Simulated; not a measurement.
# Sensitivity of the gradients in Ba3V2O8 to the input

Cell: a computed structure from the Materials Project (it need not be an observed phase).

```cif
data_Ba3V2O8
_symmetry_space_group_name_H-M 'R-3m:H'
_symmetry_Int_Tables_number 166
_cell_length_a 5.8121
_cell_length_b 5.8121
_cell_length_c 21.4869
_cell_angle_alpha 90.000
_cell_angle_beta 90.000
_cell_angle_gamma 120.000
loop_
_atom_site_label
_atom_site_type_symbol
_atom_site_symmetry_multiplicity
_atom_site_Wyckoff_symbol
_atom_site_fract_x
_atom_site_fract_y
_atom_site_fract_z
Ba1 Ba 6 c 0.0000 0.0000 0.2051
Ba3 Ba 3 a 0.0000 0.0000 0.0000
V V 6 c 0.0000 0.0000 0.5926
O6 O 6 c 0.0000 0.0000 0.6720
O8 O 18 h 0.6774 0.8387 0.5655
```

One atom of each set is listed; the run and its k-mesh use a cell of 13 atoms with edges of 7.91, 7.91, 7.91 Å.

Reference run. The numbers come from a DFT calculation (PBE, plane waves and PAW, scalar-relativistic, 420 eV cutoff, Γ-centred 4×4×4 k-points, Fermi–Dirac smearing 0.02 eV).

Q: The input is changed as follows: `kpoints.mp_grid.grid`: [4, 4, 4] → [1, 1, 1]; `crystal.symmetry`: not typed → {detect: false}. What happens to V_zz (10²¹ V/m²) and η?

A: 

| site | V_zz reference | η reference | V_zz changed | η changed |
| --- | --- | --- | --- | --- |
| Ba1 | -9.24 | 0.00 | 3.66 | 0.00 |
| Ba3 | -19.08 | 0.00 | -23.6 | 0.00 |
| V | -0.85 | 0.00 | -0.14 | 0.00 |
| O6 | 0.68 | 0.00 | 0.80 | 0.00 |
| O8 | -1.78 | 0.14 | 3.14 | 0.65 |

The largest change of V_zz along a kept axis is on Ba1, from -9.24 to 3.66. In per cent, |V_zz| changes by +24 on Ba, -83 on V, +17 on O (all sites that start above 0.5, bar those whose gradient vanishes or changes sign or whose main axis turns by over 40°). V_zz changes sign on Ba1 (same axis). On O8 the largest principal value lies along another axis in the second run, so the two V_zz can't be compared directly. At these positions the changed run has forces up to 0.9 eV/Å, so its atoms aren't at their own equilibrium. SCF iterations: 6 and 8. In the changed run the k-mesh is coarser than the standard one, so its values aren't converged ones.

On the reference run: Without spin–orbit coupling (the program notes it for Ba) the gradients can shift by some per cent, and by up to a factor of two, as the program warns.

Of two timed runs behind this (inputs of 13 atoms), the shorter took 7.5 s of wall time and the longer 19 s, on one thread of Arm Neoverse V1. Launch command: `dft run input.yaml --threads 1 --pin off --max-ram 2560MiB --backend cpu --events-out ev --progress --plain --runs-dir out`. The hosts were shared with other jobs. The program was a development build.
